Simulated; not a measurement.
Runs of the program on HCl. Symmetry: Fmmm, No. 69, orthorhombic system. Conventional cell: a = 5.030 Å, b = 5.350 Å, c = 5.710 Å, α = 90.00°, β = 90.00°, γ = 90.00°. Cl (site symmetry mmm) is surrounded by 6 H at 2.52 to 2.85 Å. H (site symmetry mmm) has 6 Cl at 2.52 to 2.85 Å as nearest neighbours.

```tsv
screening (1/Å)	gap on the mesh (eV)	pressure (GPa)
0.15	0.68	-10.7
0.2	0.58	-10.6
0.1	(a)	-10.7
0.3	(b)	-10.5
0.4	0.31	-10.3
0.6	(c)	-9.9
```

Alike in all rows: task single point; level HSE06 form with a typed share of exact exchange; potentials or basis built-in PAW; no spin polarisation; cell as given; k mesh 5 × 5 × 5; cutoff (eV) 420; smearing fermi-dirac 0.05 eV.

Question: Fill in the values left out.

Answer: (a) 0.82; (b) 0.42; (c) 0.15.

Caveats: odd divisions of the mesh miss points on the zone boundary, where band edges often lie, so the gap on the mesh can be too wide; the PAW data sets come from PBE, with cores solved anew for the run's functional, which leaves a small shift of forces and pressure; the thresholds are loose for stress.

A k mesh can miss the band edges.

Run times: 6 timed runs behind this (inputs of 2 atoms) took 20 to 21 s of wall time each (median 21 s), on 2 threads of Intel Xeon Platinum 8259CL (Skylake/Cascade Lake). The hosts were shared with other jobs. The program was a development build.
